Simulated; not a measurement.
# Levels of theory for AgAsSe2 (R-3m)

All numbers come from an electronic-structure code. No magnetic order and no zero-point or thermal motion.

AgAsSe2 (started from an entry of an open crystallographic database), relaxed with r2SCAN. It is trigonal, R-3m (No. 166); a = 3.895 Å, c = 19.589 Å in the conventional setting, 21.45 Å³ an atom. Ag has 6 Se at 2.83 Å; As has 6 Se at 2.73 Å; Se has 3 As at 2.73 Å and 3 Ag at 2.83 Å.

```cif
data_structure
_symmetry_space_group_name_H-M 'P 1'
_symmetry_Int_Tables_number 1
_cell_length_a 6.9062
_cell_length_b 6.9062
_cell_length_c 6.9062
_cell_angle_alpha 32.756
_cell_angle_beta 32.756
_cell_angle_gamma 32.756
_cell_volume 85.78
loop_
_atom_site_label
_atom_site_type_symbol
_atom_site_fract_x
_atom_site_fract_y
_atom_site_fract_z
_atom_site_occupancy
Ag1 Ag 0.50000 0.50000 0.50000 1
As1 As 0.00000 0.00000 0.00000 1
Se1 Se 0.25449 0.25449 0.25449 1
Se2 Se 0.74551 0.74551 0.74551 1
```

Relaxed lattice by functional, symmetry kept:
```
functional  k mesh  a (Å)   c (Å)  volume (Å³/atom)
       PBE   8×8×8  3.925  19.635             21.83
    r2SCAN   8×8×8  3.895  19.589             21.45
    PBEsol   8×8×8  3.872  18.975             20.53
       LDA   8×8×8  3.848  18.671             19.95
```

Gaps on the r2SCAN cell, each the least over its mesh and the special points:

| level | k mesh | gap (eV) | kind | edges | least direct gap (eV) |
| --- | --- | --- | --- | --- | --- |
| LDA | 8×8×8 | none (overlap 0.16) | – | – | – |
| PBE | 8×8×8 | none (overlap 0.09) | – | – | – |
| PBE+SOC | 8×8×8 | none (overlap 0.10) | – | – | – |
| r2SCAN | 8×8×8 | 0.11 | indirect | Γ–S₀ (0.60) → T | 1.07 |

All runs use a smearing of 0.02 eV.
Wave cutoffs: 420 eV, 500 eV (r2SCAN).
Points off the special ones are mesh points or PBE's searched band edges, reused at the other levels.

The r2SCAN gap is indirect, 0.11 eV (Γ–S₀ (0.60 of the way from Γ) to T), below the direct gap of 1.07 eV at F–Γ (0.60 of the way from F). With PBE+SOC the bands overlap by 0.10 eV (counted from 1, band 66 peaks at Γ–S₀ (0.60 of the way from Γ) and band 67 bottoms out at T): no gap.

The levels disagree on the kind of gap: indirect with r2SCAN; no gap with LDA, PBE, PBE+SOC.

Only the levels marked +SOC include spin-orbit coupling.

Overlapping bands make a metal at that level, for which these meshes are coarse; small forces, stresses and energy differences are uncertain. A small overlap in a semilocal functional can be an artefact that a hybrid or GW lifts.

Time and hardware: 8 timed runs behind this (inputs of 4 atoms) took 14 s to 1.8 min of wall time each (median 61 s), on 2 threads (processor not recorded). Among them: LDA single point, 14 s; PBE band structure, 18 s; r2SCAN single point, 36 s; PBEsol relaxation, 65 s; PBE relaxation, 71 s; r2SCAN relaxation, 1.8 min. Launch command: `dft run input.yaml --threads 2 --pin off --max-ram 2211MiB --backend cpu --events-out ev --progress --plain --runs-dir out`. This isn't a like-for-like benchmark. The program was a development build.
